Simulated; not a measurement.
Geometry optimisation: input, command and trajectory.

```yaml
crystal:
  lattice:
    - [0.0, 2.3919113801, 2.3919113801]
    - [2.3919113801, 0.0, 2.3919113801]
    - [2.3919113801, 2.3919113801, 0.0]
  atoms:
    - { symbol: Hg, position: [0.0, 0.0, 0.0] }
basis:
  ecutwfc: 420
kpoints:
  mp_grid: { grid: [16, 16, 16] }
hamiltonian:
  xc: pbe
  dispersion: d3bj
scf:
  occupations: { method: gaussian, width: 0.1 }
output:
  forces: true
  stress: true
  eigenvalues: true
  write_density: true
  write_potential: true
  elf: true
  volumetric_format: npy
relax:
  adjacent_minimum: "off"
  f_tol: 0.005
  max_steps: 80
  cell: { stress_tol: 0.05 }
```

```bash
dft run input.yaml --threads 1 --pin off --max-ram 2560MiB --backend cpu --events-out ev --progress --plain --runs-dir out
```

Method: DFT PBE+D3(BJ), scalar-relativistic, plane waves, PAW.

Of 6 frames 6 are shown, positions in Å and forces in eV/Å; the SCF threshold varies from step to step. Steps run on the plane waves of an earlier cell, with a Pulay correction in the pressure. The basis is chosen afresh for the last frame, the zero of the energies, and at times for earlier ones too; energy and pressure step there, also at an unchanged geometry.

```xyz
1
Lattice="0.0000 2.3919 2.3919 2.3919 0.0000 2.3919 2.3919 2.3919 0.0000" Properties=species:S:1:pos:R:3:forces:R:3 pbc="T T T" step=1 free_energy_over_end_meV_per_atom=10.85 pressure_GPa=-1.25
Hg    0.0000    0.0000    0.0000    0.0000    0.0000    0.0000
1
Lattice="0.0000 2.3700 2.3700 2.3700 0.0000 2.3700 2.3700 2.3700 0.0000" Properties=species:S:1:pos:R:3:forces:R:3 pbc="T T T" step=2 free_energy_over_end_meV_per_atom=5.35 pressure_GPa=-0.98
Hg    0.0000    0.0000    0.0000    0.0000    0.0000    0.0000
1
Lattice="0.0000 2.2948 2.2948 2.2948 0.0000 2.2948 2.2948 2.2948 0.0000" Properties=species:S:1:pos:R:3:forces:R:3 pbc="T T T" step=3 free_energy_over_end_meV_per_atom=-0.01 pressure_GPa=0.57
Hg    0.0000    0.0000    0.0000    0.0000    0.0000    0.0000
1
Lattice="0.0000 2.3212 2.3212 2.3212 0.0000 2.3212 2.3212 2.3212 0.0000" Properties=species:S:1:pos:R:3:forces:R:3 pbc="T T T" step=4 free_energy_over_end_meV_per_atom=-0.74 pressure_GPa=-0.11
Hg    0.0000    0.0000    0.0000    0.0000    0.0000    0.0000
1
Lattice="0.0000 2.3169 2.3169 2.3169 0.0000 2.3169 2.3169 2.3169 0.0000" Properties=species:S:1:pos:R:3:forces:R:3 pbc="T T T" step=5 free_energy_over_end_meV_per_atom=-0.84 pressure_GPa=-0.02
Hg    0.0000    0.0000    0.0000    0.0000    0.0000    0.0000
1
Lattice="0.0000 2.3169 2.3169 2.3169 0.0000 2.3169 2.3169 2.3169 0.0000" Properties=species:S:1:pos:R:3:forces:R:3 pbc="T T T" step=6 free_energy_over_end_meV_per_atom=0.00 pressure_GPa=-0.03
Hg    0.0000    0.0000    0.0000    0.0000    0.0000    0.0000
```

Time: 17 s on 1 thread of Arm Neoverse V1, on a shared host, peak memory 0.31 GiB.

Spin–orbit coupling is left out, which can shift energies with elements as heavy as these.